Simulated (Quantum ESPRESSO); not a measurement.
K2Se under changes of volume

One of the cells (37.690 Å³/atom); the others are scaled copies at fixed shape and fractional positions:

```
Se K
1.0
     0.00000    3.83800    3.83800
     3.83800    0.00000    3.83800
     3.83800    3.83800    0.00000
Se K
1 2
Direct
  0.00000 0.00000 0.00000
  0.75000 0.75000 0.75000
  0.25000 0.25000 0.25000
```

```yaml
Program: Quantum ESPRESSO 7.5
Functional: LDA
Potentials_or_basis: GBRV 1.5 LDA
Cutoff: 612 eV
Density_cutoff: 4898 eV
k_mesh: 6 × 6 × 6
Occupations: fermi-dirac, width 0.05 eV
Spin: no spin polarisation
```

| volume (Å³/atom) | energy over the lowest point (meV/atom) | pressure (GPa) | gap on the mesh (eV) |
| --- | --- | --- | --- |
| 35.428 | 0.00 | -0.7 | 2.02 |
| 36.182 | 3.28 | -1.1 | 1.98 |
| 36.936 | 8.16 | -1.4 | 1.93 |
| 37.690 | ? | ? | ? |
| 38.444 | 22.02 | -1.9 | 1.86 |
| 39.197 | 30.74 | -2.2 | 1.82 |
| 39.951 | 40.48 | -2.4 | 1.78 |

Question: What does the run at 37.690 Å³/atom give?

Answer: Energy over the lowest point 14.43 meV/atom; pressure -1.7 GPa; gap on the mesh 1.89 eV.

Worked out: A Birch-Murnaghan fit of order 3 (a polynomial in V^(-2/3)) to the other rows has its minimum at 34.46 Å³/atom, just outside them, with B0 = V·E''(V) = 19.8 GPa and B' = 4.0. It gives 14.45 meV/atom at 37.690 Å³/atom, against the run's 14.43, and -dE/dV = -1.5 GPa, against -1.7. A straight line through the other rows of the gap, of slope -1.98 eV per unit of ln V, gives 1.90 eV, against the run's 1.89.

Energies are extrapolated to zero smearing.

A mesh can miss the band edges. Spin-orbit coupling on Se is left out.

Cost: 7 timed runs behind this (LDA single point; inputs of 3 atoms) took 24 to 26 s of wall time each (median 25 s), on 2 MPI ranks of Intel Xeon Platinum 8488C (Sapphire Rapids). Launch command: `OMP_NUM_THREADS=1 mpirun -n 2 pw.x -nk 2 -in pw.in > pw.out`. The hosts were shared, so the times are rough.
